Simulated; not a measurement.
SiO2:

```xyz
9
Lattice="4.9166 0.0000 0.0000 -2.4583 4.2579 0.0000 0.0000 0.0000 5.4316" Properties=species:S:1:pos:R:3 pbc="T T T"
Si    2.3049    0.0000    3.6211
Si    1.3058    2.2618    0.0000
Si   -1.1524    1.9961    1.8105
O     3.2409    0.6154    2.4561
O     2.7632    2.4989    0.6455
O     1.3708    1.1435    4.2666
O     0.3049    1.7589    1.1650
O     0.7826    3.6424    4.7861
O    -1.0875    3.1144    2.9756
```

The cell comes from a database or a generator and needn't be the stable form of this composition.

* Program: an electronic-structure code
* Task: relaxation of cell and atoms
* Functional: PBEsol
* Dispersion: D3(BJ)
* Potentials or basis: built-in PAW
* Cutoff: 420 eV (not typed: the program's choice for these potentials)
* k mesh: 6 × 6 × 5
* Occupations: fermi-dirac, width 0.05 eV
* Spin: no spin polarisation

At the start: volume 12.63 Å³/atom.

Question: Where does the relaxation end?

Answer: It ends after 9 steps and the volume is 12.31 Å³/atom (-2.6 %); space group P3_221 (No. 154, to 0.05 Å).

Step by step:
```tsv
step	energy change (eV)	largest force (eV/Å)	volume (Å³)
1	0.0000	0.1798	113.71
2	-0.0031	0.1387	113.84
3	-0.0111	0.0337	113.63
4	-0.0179	0.0305	112.87
5	-0.0286	0.0046	111.28
6	-0.0291	0.0001	111.16
7	-0.0199	0.0003	111.16
8	-0.0217	0.0013	110.78
9	-0.0205	0.0013	110.78
```

Final structure:
```xyz
9
Lattice="4.8746 0.0000 0.0000 -2.4373 4.2216 0.0000 0.0000 0.0000 5.3832" Properties=species:S:1:pos:R:3 pbc="T T T"
Si    2.2612    0.0000    3.5888
Si    1.3067    2.2633    0.0000
Si   -1.1306    1.9583    1.7944
O     3.1999    0.5548    2.3872
O     2.7943    2.4938    0.5928
O     1.3178    1.1730    4.1816
O     0.3569    1.7277    1.2016
O     0.7626    3.6668    4.7905
O    -1.1195    3.0486    2.9960
```

Caveat: the plane-wave basis is chosen anew once the cell has moved, so the energies of steps on either side of that aren't comparable; the pressure holds a Pulay correction of +0.7 GPa for the finite cutoff; the PAW data sets come from PBE, with cores solved anew for the run's functional, which leaves a small shift of forces and pressure.

The PBEsol+D3(BJ) cell relaxation behind this (9 atoms in its input) needed 52 s of wall time on 4 threads of Intel Xeon at 2.5 GHz (Skylake/Cascade Lake), with a peak memory of 0.46 GiB. Launch command: `dft run input.yaml --threads 4 --pin off --max-ram 11264MiB --backend cpu --events-out ev --progress --plain --runs-dir out`. The host was shared, and the program was a development build.
